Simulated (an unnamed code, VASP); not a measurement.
# AgBr: VASP beside the unnamed code

File INCAR:

```
SYSTEM = AgBr
PREC = Accurate
ENCUT = 520
EDIFF = 1E-6
ISMEAR = -1
SIGMA = 0.03
LREAL = .False.
LASPH = .True.
NELM = 80
ALGO = Normal
ISIF = 2
LWAVE = .False.
LCHARG = .False.
GGA = PS
NBANDS = 16
```

The input KPOINTS:

```
Automatic mesh
0
Gamma
  7 7 7
  0 0 0
```

POSCAR

```
AgBr
1.0
    0.0000000000      2.8470445428      2.8470445428
    2.8470445428      0.0000000000      2.8470445428
    2.8470445428      2.8470445428      0.0000000000
Ag Br
1 1
Direct
    0.5000000000      0.5000000000      0.5000000000
    0.0000000000      0.0000000000      0.0000000000
```

Input for the unnamed code:

```yaml
crystal:
  lattice:
    - [0.0, 2.8470445428, 2.8470445428]
    - [2.8470445428, 0.0, 2.8470445428]
    - [2.8470445428, 2.8470445428, 0.0]
  atoms:
    - { symbol: Ag, position: [0.5, 0.5, 0.5] }
    - { symbol: Br, position: [0.0, 0.0, 0.0] }
kpoints:
  mp_grid: { grid: [7, 7, 7] }
scf:
  occupations: { method: fermi_dirac, width: 0.03 }
hamiltonian:
  xc: pbesol
  pseudopotentials: { kind: all_electron, lapw: { basis_error: 0.0005 } }
output:
  forces: true
  stress: true
  eigenvalues: true
```

Change from the starting cell: functional pbesol, volume scaled by 0.96.

Alike in both runs: task single point; functional PBEsol; k mesh 7 × 7 × 7; occupations fermi-dirac, width 0.03 eV; no spin polarisation.

```csv
,VASP,unnamed code
version,VASP 6.6.1,unnamed code
potentials or method,"VASP PAW PBE potentials, release 64 (Ag, Br)","all-electron LAPW, scalar-relativistic"
plane-wave cutoff (eV),520,see its input
```

The unnamed code gave:

- pressure (GPa): -0.5

What did VASP give for the same quantities?

Pressure (GPa): -0.6.

The unnamed code ran all-electron here, so the differences hold the error of VASP's frozen core and of both bases.

Caveats: the PAW data sets were made with another functional, which shifts forces and pressure a little (VASP); an odd mesh through Γ misses points on the zone boundary, where band edges often lie.
